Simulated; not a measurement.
A run of the program is set up as follows.

File input.yaml:

```yaml
crystal:
  lattice:
    - [2.7784220849, 0.0, 0.0]
    - [0.0, 3.28160879, 0.0]
    - [-1.3434310986, 0.0, 3.9902731763]
  atoms:
    - { symbol: Ga, position: [0.13459627, 0.75, 0.77016683] }
    - { symbol: Ga, position: [0.86540373, 0.25, 0.22983317] }
kpoints:
  mp_grid: { grid: [10, 8, 7] }
scf:
  occupations: { method: fermi_dirac, width: 0.05 }
hamiltonian:
  xc: pbesol
  pseudopotentials: { kind: all_electron, lapw: { basis_error: 0.001 } }
output:
  forces: true
  stress: true
relax:
  f_tol: 0.01
  max_steps: 60
  cell: { p_target: 20 }
```

Potentials or basis: all-electron LAPW, scalar-relativistic.

Launch:

```sh
$ dft run input.yaml --threads 1 --pin off --max-ram 3072MiB --backend cpu --events-out ev --progress --plain --runs-dir out
```

Question: Estimate the space group after relaxing (to 0.05 Å).

Answer: Cmcm (No. 63).

Question: Predict the relaxed cell.

Answer: a = 2.598 Å, b = 2.919 Å, c = 4.080 Å, α = 90.00°, β = 108.75°, γ = 90.00°.

Question: Estimate the relaxed volume.

Answer: 14.65 Å³/atom.

Final structure:
```yaml
crystal:
  lattice:
    - [2.59794, 0.00000, -0.01901]
    - [0.00000, 2.91947, 0.00000]
    - [-1.28347, 0.00000, 3.87306]
  atoms:
    - { symbol: Ga, position: [0.13597, 0.75000, 0.76683] }
    - { symbol: Ga, position: [0.86403, 0.25000, 0.23317] }
```

Caveat: the volume moved by over 15 %.

The PBEsol cell relaxation behind this (2 atoms in its input) needed 6.8 min of wall time on one thread of Intel Xeon at 2.5 GHz (Skylake/Cascade Lake), with a peak memory of 0.56 GiB. The host was shared with other jobs. The program was a development build.
